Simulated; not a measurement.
Relaxing Te2W

All numbers below come from DFT PBE, scalar-relativistic, plane waves, PAW. Cutoff 420 eV, Γ-centred k mesh, Gaussian smearing, no spin polarisation in the final step.

This is the end of a relaxation of cell and atoms.

```yaml
crystal:
  lattice:
    - [3.50239, 0.00000, 0.00000]
    - [0.00000, 6.32102, 0.00000]
    - [0.00000, 0.00000, 15.98949]
  atoms:
    - { symbol: Te, position: [0.50000, 0.81535, 0.91537] }
    - { symbol: Te, position: [0.00000, 0.18465, 0.41537] }
    - { symbol: Te, position: [0.50000, 0.67763, 0.37644] }
    - { symbol: Te, position: [0.00000, 0.32237, 0.87644] }
    - { symbol: Te, position: [0.00000, 0.83610, 0.63866] }
    - { symbol: Te, position: [0.50000, 0.16390, 0.13866] }
    - { symbol: Te, position: [0.00000, 0.67088, 0.09971] }
    - { symbol: Te, position: [0.50000, 0.32912, 0.59971] }
    - { symbol: W, position: [0.50000, 0.93460, 0.51423] }
    - { symbol: W, position: [0.00000, 0.06540, 0.01423] }
    - { symbol: W, position: [0.50000, 0.42079, 0.00086] }
    - { symbol: W, position: [0.00000, 0.57921, 0.50086] }
```

The zero of energy is the elements' standard structures at the same level; no fitted shifts are applied.

(1) What space group does it have?

(2) How far does it lie from the elements in energy?

(3) Is it a metal?

Results:

(1) Pmn2_1 (No. 31). Conventional cell: a = 3.502 Å, b = 6.321 Å, c = 15.989 Å. Te on Wyckoff site a (2 atoms of the primitive cell) has 3 W at 2.84 Å; around Te on Wyckoff site a (2 atoms of the primitive cell) lie 3 W at 2.72–2.74 Å; around Te on Wyckoff site a (2 atoms of the primitive cell) lie 3 W at 2.72–2.74 Å; Te on Wyckoff site a (2 atoms of the primitive cell) has 3 W at 2.84 Å.

(2) -0.10 eV/atom.

(3) Yes, bands cross the Fermi level on the 10×6×4 mesh.

The final run used a 10×6×4 mesh on its 12-atom cell and 0.10 eV smearing. The k mesh leaves about 4 meV/atom of noise in metals. Weakly bound directions are ill-defined at this level, which has no dispersion term. Spin–orbit coupling is left out.

Cost: 3 runs of about 36 core-minutes in all, on Intel Xeon 6975P-C (Granite Rapids) (shared hosts).